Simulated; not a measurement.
BiAu$_{2}$: do energies and stresses tell the same story?

Level of theory: DFT PBE, scalar-relativistic, plane waves, PAW.

Cutoff 420 eV; k points 8×8×8 on the computed 6-atom cell (Γ-centred); Gaussian smearing, width 0.10 eV; no spin polarisation.

Relaxed cell: Fd-3m, a = 8.085 Å, b = 8.085 Å, c = 8.085 Å, α = 90.00°, β = 90.00°, γ = 90.00°, 6 atoms in the primitive cell. Whether it is the stable form of this composition wasn't checked.

Energies at zero smearing and pressures from the stress tensor, at volumes with shape and atoms relaxed:
```csv
V (Å³/atom),E − E(first) (meV/atom),P (GPa)
19.378,0.00,18.30
20.039,-62.72,12.33
20.699,-103.05,7.40
21.360,-124.88,3.33
22.020,-131.44,-0.04
22.681,-125.39,-2.81
23.342,-108.96,-5.08
24.222,-74.12,-7.48
```

Question: Check P = −dE/dV between neighbouring volumes, and get the bulk modulus from the pressures alone.

Answer: With 1 eV/Å³ = 160.2 GPa:
| middle V (Å³/atom) | −ΔE/ΔV (GPa) | mean P (GPa) |
| --- | --- | --- |
| 19.708 | 15.211 | 15.313 |
| 20.369 | 9.782 | 9.865 |
| 21.029 | 5.295 | 5.363 |
| 21.690 | 1.590 | 1.645 |
| 22.351 | -1.467 | -1.421 |
| 23.011 | -3.985 | -3.944 |
| 23.782 | -6.337 | -6.279 |

The two differ by 0.10 GPa at most. The mean of two end pressures misses the average over a step by about ΔV² P″/12, up to 0.09 GPa here; with that taken off 0.01 GPa remains. Around V = 22.020 Å³/atom, the two neighbours give B = −V ΔP/ΔV = 22.020 × 6.13 / 1.321 = 102.2 GPa, against B0 = 101.6 GPa from the Birch–Murnaghan fit of the energies.

Spin–orbit coupling is left out, which can shift energies with elements as heavy as these.

Wall-clock times with 6 atoms in the input, where recorded: PBE single point (8 runs), 11 to 84 s each; PBE cell relaxation, 88 s. They ran on one thread of Arm Neoverse V2. Launch command: `dft run input.yaml --threads 1 --pin off --max-ram 2560MiB --backend cpu --events-out ev --progress --plain --runs-dir out`. Each time covers all that its run computed. The hosts were shared, and the program was a development build.
